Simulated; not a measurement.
**Band structure of LiPd**

```
Li Pd
1.0
     2.77623    0.00000    0.00000
    -1.38811    2.40428    0.00000
     0.00000    0.00000    4.10622
Li Pd
1 1
Direct
  0.00000 0.00000 0.00000
  0.33333 0.66667 0.50000
```

Atom numbers follow the list: Li1, Pd2.

The cell is the one relaxed in the Materials Project (mp-2744), not relaxed further here; entries there can be hypothetical.

Spin polarisation is left out, and whether a magnetic state lies lower isn't shown here.

All numbers below come from DFT, PBE, all-electron LAPW, Dirac equation with spin-orbit coupling.

Numerical set-up: a Γ-centred 15×15×9 k mesh, Fermi–Dirac smearing of 0.05 eV, basis error target 1 meV/atom, no spin polarisation.

Points in fractions of the reciprocal vectors of this cell: Γ (0, 0, 0), M (0.5, 0, 0), K (0.333, 0.333, 0), A (0, 0, 0.5), L (0.5, 0, 0.5), H (0.333, 0.333, 0.5). The path joins them by straight lines in the order Γ–M–K–Γ–A–L–H–A–L; legs that retrace an earlier one aren't tabulated. Energies are in eV from the Fermi level.

Task: Metal or insulator at this level of theory?

Result: No gap opens: metallic or semimetallic.

Task: Tabulate bands 26 to 33, counted from the lowest band of the run, along the path.

Result: 
```tsv
k (1/Å)	point	band 26	band 27	band 28	band 29	band 30	band 31	band 32	band 33
0.00	Γ	-2.80	-2.40	-2.40	-1.21	-1.21	-0.99	-0.99	1.34
0.26		-2.82	-2.31	-2.31	-1.64	-1.64	-1.12	-1.12	2.09
0.52		-2.91	-2.44	-2.44	-1.81	-1.81	-1.25	-1.25	3.57
0.78		-3.15	-2.07	-2.07	-1.44	-1.44	-1.02	-1.02	5.31
1.05		-3.03	-1.53	-1.53	-0.50	-0.50	-0.30	-0.30	4.94
1.31	M	-2.88	-1.57	-1.57	-0.05	-0.05	0.76	0.76	3.61
1.46		-2.86	-1.67	-1.66	-0.52	-0.49	1.17	1.23	3.63
1.61		-2.80	-1.91	-1.89	-1.19	-1.16	1.79	1.87	3.75
1.76		-2.73	-2.23	-2.20	-1.82	-1.79	2.35	2.42	3.92
1.91		-2.70	-2.51	-2.48	-2.34	-2.32	2.83	2.88	3.97
2.06	K	-2.76	-2.69	-2.64	-2.55	-2.52	3.16	3.19	3.81
2.36		-2.74	-2.57	-2.54	-2.24	-2.22	1.86	1.90	5.15
2.66		-3.21	-2.93	-2.88	-1.76	-1.75	0.07	0.09	6.35
2.97		-3.17	-2.64	-2.64	-1.45	-1.45	-1.34	-1.32	4.12
3.27		-2.85	-2.26	-2.25	-1.75	-1.75	-1.15	-1.14	2.29
3.57	Γ	-2.80	-2.40	-2.40	-1.21	-1.21	-0.99	-0.99	1.34
3.72		-2.79	-2.40	-2.40	-1.21	-1.21	-0.99	-0.99	1.03
3.88		-2.79	-2.39	-2.39	-1.23	-1.23	-1.01	-1.01	0.28
4.03		-2.79	-2.39	-2.39	-1.25	-1.25	-1.02	-1.02	-0.62
4.18		-2.78	-2.39	-2.39	-1.54	-1.54	-1.22	-1.22	-1.04
4.33	A	-2.61	-2.38	-2.38	-2.09	-2.09	-1.24	-1.24	-1.04
4.60		-2.58	-2.40	-2.40	-2.29	-2.29	-1.21	-1.21	-0.74
4.86		-2.84	-2.23	-2.23	-1.80	-1.80	-1.32	-1.32	-0.11
5.12		-2.19	-1.63	-1.63	-1.43	-1.43	-1.01	-1.01	0.57
5.38		-1.87	-1.57	-1.57	-0.35	-0.35	0.37	0.37	1.17
5.64	L	-1.83	-1.55	-1.55	-0.05	-0.05	1.40	1.40	1.79
5.79		-1.88	-1.58	-1.58	-0.43	-0.40	1.53	1.54	2.22
5.94		-2.11	-1.62	-1.61	-1.09	-1.06	1.86	1.87	3.11
6.09		-2.43	-1.74	-1.74	-1.62	-1.58	2.31	2.32	4.16
6.25		-2.73	-2.30	-2.26	-1.62	-1.61	2.75	2.76	5.26
6.40	H	-2.79	-2.67	-2.55	-1.63	-1.62	2.97	2.97	5.54
6.70		-2.60	-2.35	-2.33	-1.59	-1.57	2.22	2.23	3.33
7.00		-2.94	-1.99	-1.92	-1.71	-1.67	0.51	0.54	1.12
7.30		-3.09	-2.14	-2.13	-1.51	-1.50	-1.32	-1.29	0.15
7.60		-2.60	-2.43	-2.41	-2.23	-2.23	-1.24	-1.22	-0.66
7.90	A	-2.61	-2.38	-2.38	-2.09	-2.09	-1.24	-1.24	-1.04
```

Cost: the run behind this (2 atoms in its input) took 3.7 min of wall time on one thread (processor not recorded). The program was a development build.
